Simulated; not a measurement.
# Tl: the effect of functional

Crystal: Tl.

```
Tl
1.0
     3.50864    0.00000    0.00000
    -1.75432    3.03857    0.00000
     0.00000    0.00000   11.26560
Tl
4
Direct
  0.66667 0.33333 0.75000
  0.00000 0.00000 0.50000
  0.33333 0.66667 0.25000
  0.00000 0.00000 0.00000
```

Alike in all runs:

| Item | Value |
| --- | --- |
| Program | unnamed code |
| Task | band structure |
| Potentials or basis | all-electron LAPW, scalar-relativistic |
| Cutoff | 147 eV (chosen from the basis error) |
| Basis error allowed | 0.002 eV/atom |
| k mesh | 9 × 9 × 3 |
| Occupations | fermi-dirac, width 0.05 eV |
| Spin | no spin polarisation |

One run gave: pressure -1.7 GPa. Which functional did it use?
A. r2SCAN
B. PBEsol
C. LDA

B.

```tsv
functional	pressure (GPa)
PBEsol	-1.7
LDA	-3.3
r2SCAN	-0.1
```

Runs at the PBE level aren't shown here.

Timing: 3 timed runs behind this (inputs of 4 atoms) took 23 to 29 s of wall time each, on 2 threads of AMD EPYC 7R13 (Zen 3). The hosts were shared with other jobs. The program was a development build.
